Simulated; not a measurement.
**Field gradients at the nuclei in Ba4LiB3N6**

The cell is a computed structure from the Materials Project (it need not be an observed phase), atoms as given.

```
Ba Li B N
1.0
    -3.96900    3.96900    3.96900
     3.96900   -3.96900    3.96900
     3.96900    3.96900   -3.96900
Ba Li B N
4 1 3 6
Direct
  0.50000 0.50000 0.50000
  0.00000 0.00000 0.50000
  0.00000 0.50000 0.00000
  0.50000 0.00000 0.00000
  0.00000 0.00000 0.00000
  0.00000 0.50000 0.50000
  0.50000 0.00000 0.50000
  0.50000 0.50000 0.00000
  0.00000 0.32898 0.32898
  0.00000 0.67102 0.67102
  0.32898 0.00000 0.32898
  0.67102 0.00000 0.67102
  0.32898 0.32898 0.00000
  0.67102 0.67102 0.00000
```

Sites (sets of like atoms) are named by element and the number of their first atom in this list.

The numbers come from a DFT calculation (r2SCAN, plane waves and PAW, scalar-relativistic, 500 eV cutoff, Γ-centred 5×5×5 k-points, Fermi–Dirac smearing 0.02 eV).

C_Q = eQV_zz/h, which is 24.18 MHz for Q = 1 b and V_zz = 10²¹ V/m²; η = (V_xx − V_yy)/V_zz. Directions are in the Cartesian axes of the cell vectors above, for the atom listed; none is given where the gradient is under 0.02 or η is above 0.95.

| site | first atom | first shell | V_zz (10²¹ V/m²) | η | direction of V_zz (x, y, z) |
| --- | --- | --- | --- | --- | --- |
| Ba | 1 | 6 N at 2.88 Å | -10.54 | 0.00 | 0.58 0.58 0.58 |
| Li | 5 | 6 N at 2.61 Å | 0.00 | – | – |
| B | 6 | 2 N at 1.36 Å, angle 180° | -3.32 | 0.00 | 1.00 0.00 0.00 |
| N | 9 | 1 B at 1.36 Å; also 1 Li at 2.61 Å, 4 Ba at 2.88 Å | 0.054 | 0.00 | 1.00 0.00 0.00 |

An axis of threefold or higher order runs through Ba, B and N, so V_zz lies along it and η is zero. Li sits on a cubic site, where every gradient vanishes.

The largest force is 0.3 eV/Å, so the atoms aren't at the calculated equilibrium and relaxing them would move these values. Without spin–orbit coupling (the program notes it for Ba) the gradients can shift by some per cent, and by up to a factor of two, as the program warns.

Hardware: 1 thread of Arm Neoverse V1 (aarch64; 8 cores open to the job, memory cap 2.5 GiB, no GPU), a shared host with a load of 0.7 a core. Wall time 34 s, CPU time 34 s, peak memory 1.2 GiB.
